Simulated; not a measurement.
How far is PAW off for CdTe?

```
CELL_PARAMETERS angstrom
4.62467 -0.04625 -0.04625
-2.35239 4.02820 -0.01693
-0.10500 -0.10500 10.49998
ATOMIC_POSITIONS crystal
Cd 0.00000 0.49363 0.66667
Cd 0.50637 0.50637 0.00000
Cd 0.49363 0.00000 0.33333
Te 0.00000 0.49712 0.16667
Te 0.50288 0.50288 0.50000
Te 0.49712 0.00000 0.83333
```

Atom numbers follow the list: Cd1, Cd2, Cd3, Te4, Te5, Te6.

Structure from Materials Project entry mp-1492 (possibly hypothetical), not relaxed further. The listed cell was then made from it by scaling, straining or moving an atom.

No spin–orbit coupling, which matters for the heavy atoms here.

Methods: DFT, PBEsol, PAW with the program's default frozen-core files, scalar-relativistic; DFT, PBEsol, all-electron LAPW, scalar-relativistic.

For PAW: a Γ-centred 9×9×4 k mesh, Fermi–Dirac smearing of 0.03 eV, cutoff 420 eV, no spin polarisation; the PAW files were made with PBE, and the program remakes their frozen cores for this functional. LAPW targets a basis error of 0.5 meV/atom. The runs share mesh, smearing and spin set-up. Plane-wave (PAW) pressures include the program's estimate of the Pulay term.

Stress and pressure are positive in compression.

The change that made this cell: equal xy, yz and zx engineering shear strains of -2 %.

PAW results:

```json
{"quantity": "pressure (GPa)", "PAW": "-2.62"}
{"quantity": "stress xx (GPa)", "PAW": "-2.54"}
{"quantity": "stress yy (GPa)", "PAW": "-2.50"}
{"quantity": "stress zz (GPa)", "PAW": "-2.83"}
{"quantity": "stress yz (GPa)", "PAW": "0.52"}
{"quantity": "stress xz (GPa)", "PAW": "0.51"}
{"quantity": "stress xy (GPa)", "PAW": "0.43"}
{"quantity": "force on Cd1, z (eV/Å)", "PAW": "-0.050"}
{"quantity": "force on Cd2, x (eV/Å)", "PAW": "-0.113"}
{"quantity": "force on Cd3, y (eV/Å)", "PAW": "0.108"}
{"quantity": "force on Te4, y (eV/Å)", "PAW": "-0.102"}
```

Problem. What does all-electron LAPW give for the same quantities?

Solution. 
| quantity | LAPW |
| --- | --- |
| pressure (GPa) | -2.61 |
| stress xx (GPa) | -2.53 |
| stress yy (GPa) | -2.49 |
| stress zz (GPa) | -2.82 |
| stress yz (GPa) | 0.52 |
| stress xz (GPa) | 0.51 |
| stress xy (GPa) | 0.43 |
| force on Cd1, z (eV/Å) | -0.050 |
| force on Cd2, x (eV/Å) | -0.113 |
| force on Cd3, y (eV/Å) | 0.108 |
| force on Te4, y (eV/Å) | -0.102 |

Of two timed runs behind this (inputs of 6 atoms), the shorter needed 2 min of wall time and the longer 15 min, on 2 threads of Arm Neoverse V1. Launch command: `dft run input.yaml --threads 2 --pin off --max-ram 8192MiB --backend cpu --events-out ev --progress --plain --runs-dir out`. The hosts were shared with other jobs. The program was a development build.
